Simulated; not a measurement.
Relaxed bulk ZrO2:

```cif
data_structure
_symmetry_space_group_name_H-M 'Fm-3m'
_symmetry_Int_Tables_number 225
_cell_length_a 5.0894
_cell_length_b 5.0894
_cell_length_c 5.0894
_cell_angle_alpha 90.000
_cell_angle_beta 90.000
_cell_angle_gamma 90.000
_cell_volume 131.83
loop_
_atom_site_label
_atom_site_type_symbol
_atom_site_symmetry_multiplicity
_atom_site_Wyckoff_symbol
_atom_site_fract_x
_atom_site_fract_y
_atom_site_fract_z
_atom_site_occupancy
Zr1 Zr 4 a 0.00000 0.00000 0.00000 1
O1 O 8 c 0.25000 0.75000 0.75000 1
```

Miller indices refer to the conventional cell of Fm-3m (No. 225), a = 5.089 Å, b = 5.089 Å, c = 5.089 Å, α = 90.00°, β = 90.00°, γ = 90.00°. The bulk's gap is 3.89 eV.

The (211) slab of 11 planes, 10.4 Å thick with 15 Å of vacuum as cut; outer planes ZrO2 (top) and ZrO2 (bottom).

Computed with DFT r2SCAN, scalar-relativistic, plane waves, PAW. Settings: cutoff 500 eV, Γ-centred mesh 7×3×1 on the computed 33-atom cell, Gaussian smearing of 0.05 eV; no spin polarisation. The cell repeats along c with a dipole correction in the vacuum.

Results for the relaxed slab:

```
Surface energy (mean of both faces)                : 1.74 J/m²
Gap of the slab on the mesh                        : 3.93 eV
Bulk valence band top under the vacuum level       : 5.70 eV
Bulk conduction band bottom under the vacuum level : 1.81 eV
```

Relaxation lowers the energy by 1.534 J/m² a face; the largest move is 0.385 Å.

```tsv
plane (bottom to top)	atoms	spacing to next, bulk (Å)	relaxed (Å)	change (%)	rumpling (Å)
1	ZrO2	1.039	0.859	-17.4	0.345
2	ZrO2	1.039	1.066	+2.6	0.183
3	ZrO2	1.039	1.114	+7.3	0.443
4	ZrO2	1.039	1.063	+2.3	0.329
5	ZrO2	1.039	1.028	-1.0	0.157
6	ZrO2	1.039	1.028	-1.0	0.147
7	ZrO2	1.039	1.063	+2.3	0.157
8	ZrO2	1.039	1.114	+7.3	0.329
9	ZrO2	1.039	1.066	+2.6	0.443
10	ZrO2	1.039	0.859	-17.4	0.183
11	ZrO2				0.345
```

The gap is read on a mesh, which can miss the band edges, so it can be too wide.

The reference crystal is the fluorite-type form of ZrO2, which isn't its usual structure.

Wall times, where recorded: r2SCAN cell relaxation (3 atoms), 12 s on one thread of Arm Neoverse V1; r2SCAN single point (33 atoms), 32 s on 4 threads of AMD EPYC 9R45 (Zen 5); r2SCAN relaxation (33 atoms), 4 min on 4 threads of AMD EPYC 9R45 (Zen 5). Launch command of the longest: `dft run input.yaml --threads 4 --pin off --max-ram 10240MiB --backend cpu --events-out ev --progress --plain --runs-dir out`. The times give a sense of scale, and aren't a controlled comparison. The hosts were shared with other jobs. The program was a development build.
